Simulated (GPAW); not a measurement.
# GdAlO3 (Pm-3m) in GPAW: a series of runs, part 2 of 2

GPAW 26.7.0. Earlier steps stand in the parts before.

### 4 Band structure, PBE+U, collinear spin, ferromagnetic start

The input, run.py:

```python
from ase.dft.bandgap import bandgap
from ase.io import read, write
from ase.units import GPa
from gpaw import GPAW, PW

atoms = read('GdAlO3.cif')
atoms.set_initial_magnetic_moments([7.0, 0.0, 0.0, 0.0, 0.0])

calc = GPAW(mode=PW(800),
            xc='PBE',
            kpts={'size': (5, 5, 5), 'gamma': True},
            occupations={'name': 'fermi-dirac', 'width': 0.05},
            setups={'Gd': ':f,7.0'},
            nbands=38,
            convergence={'density': 1e-05, 'energy': 1e-05},
            maxiter=150,
            txt='gpaw.txt')
atoms.calc = calc
energy = atoms.get_potential_energy()
forces = atoms.get_forces()
stress = atoms.get_stress()
calc.write('gs.gpw')
write('result.traj', atoms)
print(f'Energy: {energy:.6f} eV')
print('Forces (eV/A):')
print(forces.round(4))
print('Stress (GPa):', (stress / GPa).round(3))
print('Moments:', calc.get_magnetic_moments().round(3))
print('Fermi level:', round(calc.get_fermi_level(), 4), 'eV')
print(f'Gap: {bandgap(calc)[0]:.4f} eV, direct: {bandgap(calc, direct=True)[0]:.4f} eV')

path = atoms.cell.bandpath('GXMGRX,MR', npoints=80, eps=1e-4)
bs_calc = calc.fixed_density(kpts=path, symmetry='off', nbands=54,
                             convergence={'bands': 'CBM+6.0', 'eigenstates': 1e-6}, txt='bands.txt')
bs = bs_calc.band_structure()
bs.write('bs.json')
print(f'Gap on the path: {bandgap(bs_calc)[0]:.4f} eV')
```

The input, GdAlO3.cif:

```cif
data_GdAlO3
_cell_length_a 3.73532800
_cell_length_b 3.73532800
_cell_length_c 3.73532800
_cell_angle_alpha 90.00000000
_cell_angle_beta 90.00000000
_cell_angle_gamma 90.00000000
_space_group_name_H-M_alt 'Pm-3m'
_space_group_name_Hall '-P 4 2 3'
_space_group_IT_number 221
loop_
_space_group_symop_operation_xyz
'x,y,z'
'-x,-y,-z'
'-y,x,z'
'y,-x,-z'
'-x,-y,z'
'x,y,-z'
'y,-x,z'
'-y,x,-z'
'x,-y,-z'
'-x,y,z'
'-y,-x,-z'
'y,x,z'
'-x,y,-z'
'x,-y,z'
'y,x,-z'
'-y,-x,z'
'z,x,y'
'-z,-x,-y'
'z,-y,x'
'-z,y,-x'
'z,-x,-y'
'-z,x,y'
'z,y,-x'
'-z,-y,x'
'-z,x,-y'
'z,-x,y'
'-z,-y,-x'
'z,y,x'
'-z,-x,y'
'z,x,-y'
'-z,y,x'
'z,-y,-x'
'y,z,x'
'-y,-z,-x'
'x,z,-y'
'-x,-z,y'
'-y,z,-x'
'y,-z,x'
'-x,z,y'
'x,-z,-y'
'-y,-z,x'
'y,z,-x'
'-x,-z,-y'
'x,z,y'
'y,-z,-x'
'-y,z,x'
'x,-z,y'
'-x,z,-y'
loop_
_atom_site_label
_atom_site_type_symbol
_atom_site_symmetry_multiplicity
_atom_site_Wyckoff_symbol
_atom_site_fract_x
_atom_site_fract_y
_atom_site_fract_z
_atom_site_occupancy
Gd1 Gd 1 a 0.0000000000 0.0000000000 0.0000000000 1
Al1 Al 1 b 0.5000000000 0.5000000000 0.5000000000 1
O1 O 3 c 0.5000000000 0.5000000000 0.0000000000 1
```

On the command line:

```bash
$ OMP_NUM_THREADS=1 python run.py
```

It converged, with:

- Free energy: -48.8028 eV
- Pressure: 2.2 GPa
- Band gap on the k mesh: 2.81 eV, indirect (least direct gap 3.25 eV)
- Band gap along the path: 2.66 eV, indirect (least direct gap 3.25 eV)
- Net moment: 7.00 μB per cell
- Site moments: Gd +6.93; Al +0.00; O -0.01 μB

Levels at the corners of the path, in eV from the valence-band top:
Spin up:
```csv
point,band 20,band 21,band 22,band 23,band 24,band 25,band 26,band 27
Γ,-1.36,-0.58,-0.58,-0.58,2.66,2.66,4.62,4.62
X,-2.06,-2.06,-1.38,-1.38,5.06,5.12,5.37,7.37
M,-2.11,-2.11,-1.80,-0.30,5.46,5.55,7.31,7.31
Γ,-1.36,-0.58,-0.58,-0.58,2.66,2.66,4.62,4.62
R,-1.77,0.00,0.00,0.00,4.59,4.59,4.59,6.63
X,-2.06,-2.06,-1.38,-1.38,5.06,5.12,5.37,7.37
M,-2.11,-2.11,-1.80,-0.30,5.46,5.55,7.31,7.31
R,-1.77,0.00,0.00,0.00,4.59,4.59,4.59,6.63
```
Spin down:
```tsv
point	band 14	band 15	band 16	band 17	band 18	band 19
Γ	-0.58	-0.58	-0.58	3.35	3.35	5.36
X	-2.18	-1.36	-1.36	5.15	5.25	5.33
M	-2.09	-1.81	-0.30	5.19	5.19	5.36
Γ	-0.58	-0.58	-0.58	3.35	3.35	5.36
R	-0.16	-0.16	-0.16	5.28	5.28	5.28
X	-2.18	-1.36	-1.36	5.15	5.25	5.33
M	-2.09	-1.81	-0.30	5.19	5.19	5.36
R	-0.16	-0.16	-0.16	5.28	5.28	5.28
```

Caveat: one-centre terms of the f shell are cut off; spin-orbit coupling is left out, which moves the levels of the heavy elements; the mesh misses the band edges, which the band path finds closer together; a cell with one magnetic atom can't hold antiferromagnetic order, which such compounds often take. The state reached can hang on the start; a lower one may exist.

### 5 Band structure, optPBE-vdW, collinear spin, ferromagnetic start, spin-orbit coupling

The input, run.py:

```python
import numpy as np
from ase.dft.bandgap import bandgap
from ase.io import read, write
from gpaw import GPAW, PW
from gpaw.spinorbit import soc_eigenstates

atoms = read('GdAlO3.cif')
atoms.set_initial_magnetic_moments([7.0, 0.0, 0.0, 0.0, 0.0])

calc = GPAW(mode=PW(800),
            xc={'name': 'optPBE-vdW', 'backend': 'libvdwxc'},
            kpts={'size': (5, 5, 5), 'gamma': True},
            occupations={'name': 'fermi-dirac', 'width': 0.05},
            nbands=38,
            convergence={'density': 1e-05, 'energy': 1e-05},
            maxiter=150,
            txt='gpaw.txt')
atoms.calc = calc
energy = atoms.get_potential_energy()
forces = atoms.get_forces()
calc.write('gs.gpw')
write('result.traj', atoms)
print(f'Energy: {energy:.6f} eV')
print('Forces (eV/A):')
print(forces.round(4))
print('Moments:', calc.get_magnetic_moments().round(3))
print('Fermi level:', round(calc.get_fermi_level(), 4), 'eV')
print(f'Gap: {bandgap(calc)[0]:.4f} eV, direct: {bandgap(calc, direct=True)[0]:.4f} eV')

path = atoms.cell.bandpath('GXMGRX,MR', npoints=60, eps=1e-4)
bs_calc = calc.fixed_density(kpts=path, symmetry='off', nbands=54,
                             convergence={'bands': 'CBM+6.0', 'eigenstates': 1e-6}, txt='bands.txt')
bs = bs_calc.band_structure()
bs.write('bs.json')
print(f'Gap on the path: {bandgap(bs_calc)[0]:.4f} eV')

soc = soc_eigenstates(bs_calc, theta=0, phi=0)
np.savetxt('soc_bands.dat', soc.eigenvalues(), fmt='%.4f')
mesh = soc_eigenstates('gs.gpw', theta=0, phi=0)
np.savetxt('soc_mesh.dat', mesh.eigenvalues(), fmt='%.4f')
print('Fermi level with spin-orbit coupling:', round(mesh.fermi_level, 4), 'eV')
```

GdAlO3.cif is that of step 4.

On the command line:

```bash
$ OMP_NUM_THREADS=1 python run.py
```

The run converged. Its results:

- Free energy: -91.9642 eV
- Band gap on the k mesh: 1.62 eV, indirect (least direct gap 1.68 eV)
- Band gap along the path: 1.47 eV, indirect (least direct gap 1.55 eV)
- Net moment: 7.00 μB per cell
- Site moments: Gd +6.83; Al -0.00; O +0.01 μB

Levels at the corners of the path, in eV from the valence-band top:
```
point  band 36  band 37  band 38  band 39  band 40  band 41  band 42  band 43
    Γ    -0.59    -0.58    -0.57    -0.57     1.69     1.73     1.95     1.95
    X    -1.44    -1.44    -1.37    -1.37     1.49     1.64     1.77     1.90
    M    -1.86    -1.84    -0.37    -0.31     1.47     1.65     1.74     1.88
    Γ    -0.59    -0.58    -0.57    -0.57     1.69     1.73     1.95     1.95
    R    -0.31    -0.02    -0.01     0.00     1.55     1.77     1.78     1.83
    X    -1.44    -1.44    -1.37    -1.37     1.49     1.64     1.77     1.90
    M    -1.86    -1.84    -0.37    -0.31     1.47     1.65     1.74     1.88
    R    -0.31    -0.02    -0.01     0.00     1.55     1.77     1.78     1.83
```

Caveat: one-centre terms of the f shell are cut off; spin-orbit coupling was added after a scalar SCF, so levels and gaps hold it while energy, forces, pressure and moments don't; this program's spin-orbit splittings come out too wide for heavy elements; the PAW data sets were made with another functional, which shifts forces and pressure a little; the mesh misses the band edges, which the band path finds closer together; a cell with one magnetic atom can't hold antiferromagnetic order, which such compounds often take; without U or exact exchange the f levels are misplaced, which can shift volumes. The state reached can hang on the start; a lower one may exist.

### 6 Overview

```tsv
task	level	spin	U	band path	band points	spin axis theta (degrees)	spin axis phi (degrees)	soc after scf	gap on the mesh (eV)	moment (μB)	V0 of scaled cells (Å³/atom)	B0 (GPa)
equation of state	vdW-DF2	collinear, ferromagnetic start	-	-	-	-	-	-	-	-	10.93	186
equation of state	PBE	collinear, ferromagnetic start	-	-	-	-	-	-	-	-	10.52	199
band structure	PBE+U	collinear, ferromagnetic start	Gd f U = 7 eV	GXMGRX,MR	80	-	-	-	2.81	7.00	-	-
band structure	optPBE-vdW	collinear, ferromagnetic start, SOC	-	GXMGRX,MR	60	0	0	second variation	1.62	7.00	-	-
```

Alike in all rows: potentials or basis GPAW PAW data sets (gpaw-data 1.2.1), pw; cell as given; k mesh 5 × 5 × 5; cutoff (eV) 800; smearing fermi-dirac 0.05 eV.

Caveats: one-centre terms of the f shell are cut off; spin-orbit coupling is left out, which moves the levels of the heavy elements (some runs); without U or exact exchange the f levels are misplaced, which can shift volumes (some runs); the PAW data sets were made with another functional, which shifts forces and pressure a little (some runs); the mesh misses the band edges, which the band path finds closer together (some runs); a cell with one magnetic atom can't hold antiferromagnetic order, which such compounds often take (some runs); spin-orbit coupling was added after a scalar SCF, so levels and gaps hold it while energy, forces, pressure and moments don't (some runs).

Total energies depend on the potentials used, so only differences within one code and one set of settings carry meaning.
